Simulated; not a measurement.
A plane-wave DFT run (scalar-relativistic PAW potentials unless the input names others): input and command.

```yaml
crystal:
  lattice:
    - [-3.94327318, 3.94327318, -3.94327318]
    - [3.94327318, 3.94327318, 3.94327318]
    - [3.94327318, -3.94327318, -3.94327318]
  atoms:
    - { symbol: Zn, position: [0.2530539226, 0.2614602436, 0.5] }
    - { symbol: Zn, position: [0.508406321, 0.2469460774, 0.2469460774] }
    - { symbol: Zn, position: [0.7614602436, 0.7530539226, 0.5] }
    - { symbol: Zn, position: [0.2530539226, 0.5, 0.2614602436] }
    - { symbol: Zn, position: [0.5, 0.0, 0.5] }
    - { symbol: Zn, position: [0.0, 0.7530539226, 0.2614602436] }
    - { symbol: Zn, position: [0.7469460774, 0.2469460774, 0.008406321] }
    - { symbol: Zn, position: [0.5, 0.5, 0.0] }
    - { symbol: Zn, position: [0.7469460774, 0.008406321, 0.2469460774] }
    - { symbol: Zn, position: [0.0, 0.2614602436, 0.7530539226] }
    - { symbol: Zn, position: [0.2385397564, 0.7385397564, -0.008406321] }
    - { symbol: Zn, position: [0.0, 0.0, 0.0] }
    - { symbol: Zn, position: [0.7614602436, 0.5, 0.7530539226] }
    - { symbol: Zn, position: [0.491593679, 0.7385397564, 0.7385397564] }
    - { symbol: Zn, position: [0.2385397564, -0.008406321, 0.7385397564] }
    - { symbol: Se, position: [0.2487736319, 0.2503581315, 0.7487736319] }
    - { symbol: Se, position: [0.0, 0.5, 0.7345088077] }
    - { symbol: Se, position: [0.5015844996, 0.2512263681, 0.5] }
    - { symbol: Se, position: [0.7503581315, 0.7487736319, 0.7487736319] }
    - { symbol: Se, position: [0.2345088077, 0.5, 0.5] }
    - { symbol: Se, position: [0.4984155004, -0.0015844996, 0.7496418685] }
    - { symbol: Se, position: [0.0, 0.7345088077, 0.5] }
    - { symbol: Se, position: [0.7654911923, 0.2654911923, 0.2654911923] }
    - { symbol: Se, position: [0.5015844996, 0.5, 0.2512263681] }
    - { symbol: Se, position: [0.7512263681, 0.0015844996, 0.5] }
    - { symbol: Se, position: [0.0, 0.2512263681, 0.0015844996] }
    - { symbol: Se, position: [0.2487736319, 0.7487736319, 0.2503581315] }
    - { symbol: Se, position: [0.0, 0.0015844996, 0.2512263681] }
    - { symbol: Se, position: [0.7512263681, 0.5, 0.0015844996] }
    - { symbol: Se, position: [0.4984155004, 0.7496418685, -0.0015844996] }
    - { symbol: Se, position: [0.2496418685, -0.0015844996, -0.0015844996] }
total_charge: -2
basis:
  ecutwfc: 420
  xc_grid: 2
kpoints:
  mp_grid: { grid: [2, 2, 2], shift: [0.5, 0.5, 0.5] }
hamiltonian:
  xc: pbesol
scf:
  occupations: { method: gaussian, width: 0.02 }
  max_iter: 50
output:
  forces: true
  eigenvalues: true
```

```bash
dft run input.yaml --threads 8 --pin off --max-ram 20480MiB --backend cpu --events-out ev --progress --plain --runs-dir out
```

Abridged log:
```
Pseudopotentials: kind: paw
Pseudopotential: Zn, paw, valence charge 12, recommended cutoff 420 eV (normal)
Pseudopotential: Se, paw, valence charge 16, recommended cutoff 420 eV (normal)
Functional definition: PBEsol
Crystal: 31 atoms, lattice volume = 245.262 Å³
Basis set: ecut = 420 eV, 4753 PW (Γ), exchange–correlation on 96×96×96 points (8 copies of the dense FFT grid, shifted against one another)
Bands: 263, of which v1, the nominal top of the filled ones, is band 219 counted from 1 (218 counted from 0)
Symmetry: 24 space group operations
Space group: I-43m (ITA 217), of the structure as read, at distance tolerance 6.3e-5 Å
k-points: 2 of 8 (time reversal used)
Initial density: superposition of atomic densities (neutral atoms scaled as one to the charged cell's electrons: chi_scale 0, normalization atom), corrected by the library's trained network
Initial wavefunctions: pseudopotential atomic-orbital guess
Functional: x = pbesol(κ = 0.804, μ = 0.12345679), c = pbesol(β = 0.046)
SCF iter   1: F=—  HF=-135572.585805 eV  |F-HF|=—  |Δ(HF+E_count)|=         —  Δρ=6.16e-2  dr2=4.56e0  ethr=1.77e-3  ⟨swp⟩=11.0  Hψ=3010  notcnv=0
SCF iter   2: F=—  HF=-135570.916954 eV  |F-HF|=—  |Δ(HF+E_count)|=    1.67e0  Δρ=3.28e-2  dr2=1.29e0  ethr=1.04e-3  ⟨swp⟩=3.5  Hψ=857  notcnv=0  defer=72
SCF iter   3: F=—  HF=-135570.408829 eV  |F-HF|=—  |Δ(HF+E_count)|=   5.08e-1  Δρ=9.69e-3  dr2=1.23e-1  ethr=2.95e-4  ⟨swp⟩=4.0  Hψ=773  notcnv=0  defer=72
SCF iter   4: F=—  HF=-135570.344048 eV  |F-HF|=—  |Δ(HF+E_count)|=   6.48e-2  Δρ=4.34e-3  dr2=3.53e-2  ethr=2.82e-5  ⟨swp⟩=4.5  Hψ=1622  notcnv=0  defer=52
automatic band count: iteration 4 solves 253 bands in place of 263: the levels show a gap, and the empty bands left out lie too high to hold charge; the band table lists the bands solved (type scf.n_extra_bands for more)
SCF iter   5: F=—  HF=-135570.334477 eV  |F-HF|=—  |Δ(HF+E_count)|=   9.57e-3  Δρ=1.38e-3  dr2=3.62e-3  ethr=8.05e-6  ⟨swp⟩=2.5  Hψ=880  notcnv=0  defer=52
SCF iter   6: F=—  HF=-135570.333694 eV  |F-HF|=—  |Δ(HF+E_count)|=   7.83e-4  Δρ=6.17e-4  dr2=4.50e-4  ethr=8.26e-7  ⟨swp⟩=5.5  Hψ=1011  notcnv=0  defer=52
SCF iter   7: F=—  HF=-135570.333620 eV  |F-HF|=—  |Δ(HF+E_count)|=   7.39e-5  Δρ=2.28e-4  dr2=6.86e-5  ethr=1.03e-7  ⟨swp⟩=3.0  Hψ=1000  notcnv=0  defer=52
SCF iter   8: F=—  HF=-135570.333581 eV  |F-HF|=—  |Δ(HF+E_count)|=   3.85e-5  Δρ=1.01e-4  dr2=1.25e-5  ethr=1.57e-8  ⟨swp⟩=3.5  Hψ=1135  notcnv=0  defer=52
SCF iter   9: F=—  HF=-135570.333585 eV  |F-HF|=—  |Δ(HF+E_count)|=   3.48e-6  Δρ=1.86e-5  dr2=5.24e-7  ethr=2.85e-9  ⟨swp⟩=2.5  Hψ=971  notcnv=0  defer=52
SCF iter  10: F=-135570.333586 eV  HF=-135570.333586 eV  |F-HF|=6.37e-8  |Δ(HF+E_count)|=   6.30e-7  Δρ=5.37e-6  dr2=4.63e-8  ethr=2.28e-11  ⟨swp⟩=35.5  Hψ=6649  notcnv=0
SCF 1 converged in 10 iterations: F = -135570.333586 eV  dr2 = 4.63e-8
SCF converged after 10 iterations
Free energy (F): -135570.333586 eV
Harris-Foulkes:  -135570.333586 eV  (|F-HF|=6.37e-8)
Internal energy: -135570.333586 eV  (E = F + TS)
E sigma→0 (E₀):  -135570.333586 eV
Fermi energy:    32.360134 eV
--- Forces (eV/Å), atoms counted from 1 ---
  atom   1  Zn    -2.51203322    -1.60893278    -2.51203322
  atom   2  Zn     1.60893278    -2.51203322     2.51203322
  atom   3  Zn     2.51203322    -1.60893278     2.51203322
  atom   4  Zn    -2.51203322     2.51203322     1.60893278
  atom   5  Zn     0.00000000     0.00000000     0.00000000
  atom   6  Zn    -1.60893278     2.51203322     2.51203322
  atom   7  Zn    -2.51203322     1.60893278     2.51203322
  atom   8  Zn     0.00000000     0.00000000     0.00000000
  atom   9  Zn    -2.51203322    -2.51203322    -1.60893278
  atom  10  Zn    -1.60893278    -2.51203322    -2.51203322
  atom  11  Zn     2.51203322     1.60893278    -2.51203322
  atom  12  Zn     0.00000000     0.00000000     0.00000000
  atom  13  Zn     2.51203322    -2.51203322     1.60893278
  atom  14  Zn     1.60893278     2.51203322    -2.51203322
  atom  15  Zn     2.51203322     2.51203322    -1.60893278
  atom  16  Se    -1.42569570    -1.42569570     0.82517655
  atom  17  Se   -18.40628246    18.40628246    18.40628246
  atom  18  Se     1.42569570     0.82517655     1.42569570
  atom  19  Se    -0.82517655    -1.42569570     1.42569570
  atom  20  Se    18.40628246   -18.40628246    18.40628246
  atom  21  Se     1.42569570    -0.82517655    -1.42569570
  atom  22  Se   -18.40628246   -18.40628246   -18.40628246
  atom  23  Se    18.40628246    18.40628246   -18.40628246
  atom  24  Se     1.42569570    -1.42569570    -0.82517655
  atom  25  Se    -1.42569570     0.82517655    -1.42569570
  atom  26  Se     0.82517655     1.42569570     1.42569570
  atom  27  Se    -1.42569570    -0.82517655     1.42569570
  atom  28  Se     0.82517655    -1.42569570    -1.42569570
  atom  29  Se    -1.42569570     1.42569570    -0.82517655
  atom  30  Se     1.42569570     1.42569570     0.82517655
  atom  31  Se    -0.82517655     1.42569570    -1.42569570
```

The run was meant for a cell not far from equilibrium. What should be changed?

The fault is a lattice far too small (lattice vectors times 0.700). Setting it back cures it. The run converged all the same, with an energy at zero smearing 14.1 eV/atom above the reference's, largest force 31.881 eV/Å, gap on the mesh 0.56 eV, so convergence alone doesn't show that an input is right. A reference run of the cell with lattice vectors -5.6332 5.6332 -5.6332; 5.6332 5.6332 5.6332; 5.6332 -5.6332 -5.6332 Å and the atoms in their places converged, and the end of its own relaxation has largest force 0.014 eV/Å, gap on the mesh 2.84 eV.

The run took 12 s on 8 threads of Intel(R) Xeon(R) Platinum 8259CL CPU @ 2.50GHz (Skylake/Cascade Lake) (shared host), peak memory 1.1 GiB.